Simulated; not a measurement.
Input file:

```yaml
crystal:
  lattice:
    - [9.8305633007, 0.0, 0.0]
    - [0.0, 5.4220874316, 0.0]
    - [0.0, 0.0, 26.225251994]
  atoms:
    - { symbol: I, position: [0.0373529074, 1.1835453497, 0.6576164535] }
    - { symbol: I, position: [-0.1487304371, 0.8064787484, 0.6678597725] }
basis:
  ecutwfc: 420
kpoints:
  mp_grid: { grid: [2, 3, 1] }
hamiltonian:
  xc: pbe
  dispersion: d3bj
scf:
  occupations: { method: gaussian, width: 0.05 }
output:
  forces: true
  eigenvalues: true
  write_density: true
  volumetric_format: npy
efield:
  axis: 3
  dipole_correction: true
  ramp_width: 0.04
```

Command:
```bash
dft run input.yaml --threads 4 --pin off --max-ram 10240MiB --backend cpu --events-out ev --progress --plain --runs-dir out
```

Theory: DFT PBE+D3(BJ), scalar-relativistic, plane waves, PAW.

Part of what the program printed, abridged:

```
Pseudopotentials: kind: paw
Pseudopotential: I, paw, valence charge 17, recommended cutoff 420 eV (normal)
Functional definition: PBE
Crystal: 2 atoms, lattice volume = 1397.863 Å³
Basis set: ecut = 420 eV, 27261 PW (Γ), exchange–correlation on 144×80×360 points (8 copies of the dense FFT grid, shifted against one another)
Bands: 21, of which v1, the nominal top of the filled ones, is band 17 counted from 1 (16 counted from 0)
Symmetry: 1 space group operations
k-points: 4 of 6 (time reversal used)
Initial density: superposition of atomic densities (neutral atoms: chi_scale 0, normalization atom), corrected by the library's trained network
Initial wavefunctions: pseudopotential atomic-orbital guess
Functional: x = pbe(κ = 0.804, μ = 0.21951497), c = pbe(β = 0.06672455)
SCF iter   1: F=—  HF=-15025.478896 eV  |F-HF|=—  |Δ(HF+E_count)|=         —  Δρ=4.93e-4  dr2=4.25e-3  ethr=1.77e-3  p= 0.000 e·Å  D=-1.31e-6 V/Å  ΔV_dip=0.00 eV  dr2_dipole=6.95e-10  V_vac-E_F(+/−)=5.44/5.44 eV  ⟨swp⟩=9.8  Hψ=524  notcnv=0
efield: sawtooth ramp at fractional position 0.1427 (placed from the atoms, in the widest stretch of the axis that holds none; the zero of the levels goes with the place), width 0.0400; the density the first Hamiltonian is built on has a dipole p =  0.000 e·Å; the dipole correction subtracts the counter field D = -1.31e-6 V/Å, which shifts the + side's vacuum level by +0.00 eV against the − side's; the planar-averaged density in the ramp window peaks in size at 2.7e-6 e/Å³
SCF iter   2: F=—  HF=-15025.481221 eV  |F-HF|=—  |Δ(HF+E_count)|=   2.32e-3  Δρ=2.32e-4  dr2=1.14e-3  ethr=1.25e-5  p=0.000 e·Å  D=4.60e-6 V/Å  ΔV_dip= 0.00 eV  dr2_dipole=7.41e-10  V_vac-E_F(+/−)=5.44/5.44 eV  ⟨swp⟩=3.8  Hψ=228  notcnv=0
SCF iter   3: F=—  HF=-15025.481615 eV  |F-HF|=—  |Δ(HF+E_count)|=   3.94e-4  Δρ=1.06e-4  dr2=1.60e-4  ethr=3.36e-6  p= 0.000 e·Å  D=-2.28e-6 V/Å  ΔV_dip=0.00 eV  dr2_dipole=1.11e-10  V_vac-E_F(+/−)=5.44/5.44 eV  ⟨swp⟩=3.8  Hψ=186  notcnv=0
SCF iter   4: F=—  HF=-15025.481841 eV  |F-HF|=—  |Δ(HF+E_count)|=   2.26e-4  Δρ=3.25e-5  dr2=9.32e-6  ethr=4.70e-7  p= 0.000 e·Å  D=-6.20e-7 V/Å  ΔV_dip=0.00 eV  dr2_dipole=1.06e-11  V_vac-E_F(+/−)=5.44/5.44 eV  ⟨swp⟩=4.0  Hψ=177  notcnv=0
SCF iter   5: F=—  HF=-15025.481875 eV  |F-HF|=—  |Δ(HF+E_count)|=   3.38e-5  Δρ=1.08e-5  dr2=1.40e-6  ethr=2.74e-8  p= 0.000 e·Å  D=-1.85e-6 V/Å  ΔV_dip=0.00 eV  dr2_dipole=2.45e-11  V_vac-E_F(+/−)=5.44/5.44 eV  ⟨swp⟩=3.0  Hψ=156  notcnv=0
SCF iter   6: F=-15025.481878 eV  HF=-15025.481878 eV  |F-HF|=8.42e-8  |Δ(HF+E_count)|=   2.72e-6  Δρ=1.58e-6  dr2=5.75e-8  ethr=2.94e-10  p=0.000 e·Å  D=6.04e-8 V/Å  ΔV_dip= 0.00 eV  dr2_dipole=6.67e-11  V_vac-E_F(+/−)=5.44/5.44 eV  ⟨swp⟩=13.8  Hψ=549  notcnv=0
SCF 1 converged in 6 iterations: F = -15025.481878 eV  dr2 = 5.75e-8
SCF converged after 6 iterations
Free energy (F): -15025.481878 eV
Harris-Foulkes:  -15025.481878 eV  (|F-HF|=8.42e-8)
Internal energy: -15025.481878 eV  (E = F + TS)
E sigma→0 (E₀):  -15025.481878 eV
Fermi energy:    -4.775128 eV
Dipole field:    D = -0.000004 V/Å  (p = -0.000032 e·Å, saw-weighted, corrected)
Work function:   Φ+ = 5.4441 eV   Φ− = 5.4440 eV
Levels:          The Fermi level and band energies are counted from a zero that moves with the ramp; work functions are not
--- Per-component energies (eV) ---
  E_band       = -1132.955910
  E_kinetic    = 375.465858
  E_local      = -14075.908158  (includes V_loc(G=0)·N_el)
  E_nonlocal   = -182.989065
  E_hartree    = 6917.236500
  E_xc         = -254.136440
  E_vxc        = -254.288032  (∫ρ·V_xc dr)
  E_paw        = -9630.567473  (= ΣΔE_a)
  E_vpaw       = -829.702526  (= ΣTr[D̂ρ^β])
  E_aug_tail   = -0.000016  (compensation charges beyond the density's cutoff)
  E_efield     = 0.000000  (sawtooth field / dipole correction)
  E_vefield    = 0.000000  (∫n·V_field dr)
  E_ewald      = 1825.529901
  E_disp       = -0.112985  (pairwise vdW)
  E_smearing   =  0.000000  (= −TS)
--- Forces (eV/Å), atoms counted from 1 ---
  atom   1  I     -0.43130598    -0.57011015     0.06287983
  atom   2  I      0.43126154     0.57005164    -0.06287863
--- Band table (eV) ---
  k-point 0: bands = ["-50.0503", "-49.9646", "-49.8890", "-49.8860", "-49.8663", "-49.8629", "-49.4995", "-49.4990", "-49.4972", "-49.4969", "-18.1005", "-16.0838", "-8.9365", "-7.2533", "-6.7555", "-6.3102", "-5.6286", "-4.1672", "-0.4119", "0.4935", "0.6911"]
  k-point 1: bands = ["-50.0503", "-49.9646", "-49.8892", "-49.8860", "-49.8661", "-49.8629", "-49.4992", "-49.4991", "-49.4973", "-49.4970", "-18.0080", "-16.2283", "-8.9106", "-7.4739", "-7.1126", "-5.8009", "-5.3818", "-4.0954", "0.2595", "0.9365", "1.0945"]
  k-point 2: bands = ["-50.0503", "-49.9646", "-49.8890", "-49.8860", "-49.8663", "-49.8629", "-49.4995", "-49.4990", "-49.4972", "-49.4969", "-18.1004", "-16.0838", "-8.9361", "-7.2532", "-6.7575", "-6.3078", "-5.6289", "-4.1728", "-0.0702", "0.2270", "0.8087"]
  k-point 3: bands = ["-50.0503", "-49.9646", "-49.8892", "-49.8860", "-49.8661", "-49.8629", "-49.4992", "-49.4991", "-49.4973", "-49.4970", "-18.0080", "-16.2283", "-8.9106", "-7.4747", "-7.1125", "-5.8011", "-5.3793", "-4.0935", "0.4812", "0.6703", "1.0056"]
```

The run converged.

It took 3.2 s on 4 threads of AMD EPYC 7R43 64-Core Processor (Zen 3), on a shared host, peak memory 1.2 GiB.